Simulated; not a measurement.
Relax this structure to zero stress and force, keeping its symmetry:

```cif
data_structure
_symmetry_space_group_name_H-M 'Pnnm'
_symmetry_Int_Tables_number 58
_cell_length_a 6.7095
_cell_length_b 6.9692
_cell_length_c 4.3871
_cell_angle_alpha 90.000
_cell_angle_beta 90.000
_cell_angle_gamma 90.000
_cell_volume 205.14
loop_
_atom_site_label
_atom_site_type_symbol
_atom_site_symmetry_multiplicity
_atom_site_Wyckoff_symbol
_atom_site_fract_x
_atom_site_fract_y
_atom_site_fract_z
_atom_site_occupancy
Ca1 Ca 2 a 0.00000 0.00000 0.00000 1
Br1 Br 4 g 0.27560 0.32894 0.00000 1
```

Method: DFT LDA, scalar-relativistic, plane waves, PAW.

Cutoff 420 eV; k points 4×4×6 on the computed 6-atom cell (Γ-centred); Gaussian smearing, width 0.02 eV; no spin polarisation.

**Question.** What does it relax to?

**Answer.** The volume goes down by 4.15 Å³/atom to 30.04 Å³/atom, and the energy falls by 38.6 meV/atom. Final structure:
```cif
data_structure
_symmetry_space_group_name_H-M 'Pnnm'
_symmetry_Int_Tables_number 58
_cell_length_a 6.3437
_cell_length_b 6.7481
_cell_length_c 4.2100
_cell_angle_alpha 90.000
_cell_angle_beta 90.000
_cell_angle_gamma 90.000
_cell_volume 180.22
loop_
_atom_site_label
_atom_site_type_symbol
_atom_site_symmetry_multiplicity
_atom_site_Wyckoff_symbol
_atom_site_fract_x
_atom_site_fract_y
_atom_site_fract_z
_atom_site_occupancy
Ca1 Ca 2 a 0.00000 0.00000 0.00000 1
Br1 Br 4 g 0.25182 0.34719 0.00000 1
```

Cost: 1 run of about 1.6 core-minutes, on Intel Xeon Platinum 8488C (Sapphire Rapids) (shared hosts).